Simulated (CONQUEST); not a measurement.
The system is GaAgS2.

```xyz
16
Lattice="5.7540 0.0000 0.0000 0.0000 5.7540 0.0000 0.0000 0.0000 10.2950" Properties=species:S:1:pos:R:3 pbc="T T T"
Ag    0.0000    2.8770    2.5737
Ag    2.8770    0.0000    7.7212
Ag    0.0000    0.0000    0.0000
Ag    2.8770    2.8770    5.1475
Ga    0.0000    2.8770    7.7212
Ga    2.8770    0.0000    2.5737
Ga    0.0000    0.0000    5.1475
Ga    2.8770    2.8770    0.0000
S     1.4385    4.6262    3.8606
S     4.3155    1.7492    9.0081
S     1.1278    1.4385    6.4344
S     4.0048    4.3155    1.2869
S     1.4385    4.0048    9.0081
S     4.3155    1.1278    3.8606
S     1.7492    1.4385    1.2869
S     4.6262    4.3155    6.4344
```

Base run:

```yaml
Program: CONQUEST 1.3
Functional: PBE
Potentials_or_basis: PseudoDojo NC PBE, DZP, grid cutoff 120 Ha
k_mesh: 4 × 4 × 3
Occupations: fermi-dirac, width 0.05 eV
Spin: no spin polarisation
```

Its results: band gap on the k mesh 1.54 eV; pressure 5.3 GPa; largest force 1.175 eV/Å.

Task: The run is repeated on the same cell with these changes: potentials or basis from PseudoDojo NC PBE, DZP, grid cutoff 120 Ha to PseudoDojo NC PBE, DZ, grid cutoff 120 Ha. What comes out?

Result: Band gap on the k mesh 1.36 eV; pressure 7.5 GPa; largest force 1.076 eV/Å.

Caveats: an odd mesh through Γ misses points on the zone boundary, where band edges often lie; the basis of atomic orbitals isn't converged, which shifts pressures, moduli and gaps; forces of over 1 eV/Å show positions far from the minimum, so gaps and moduli don't describe the material at rest; the atomic basis is small (some runs).

Of two timed runs behind this (PBE single point), the shorter took 3.8 min of wall time and the longer 7.4 min, on one thread of AMD EPYC (Zen 3). Launch command: `OMP_NUM_THREADS=1 Conquest`. The hosts were shared with other jobs.
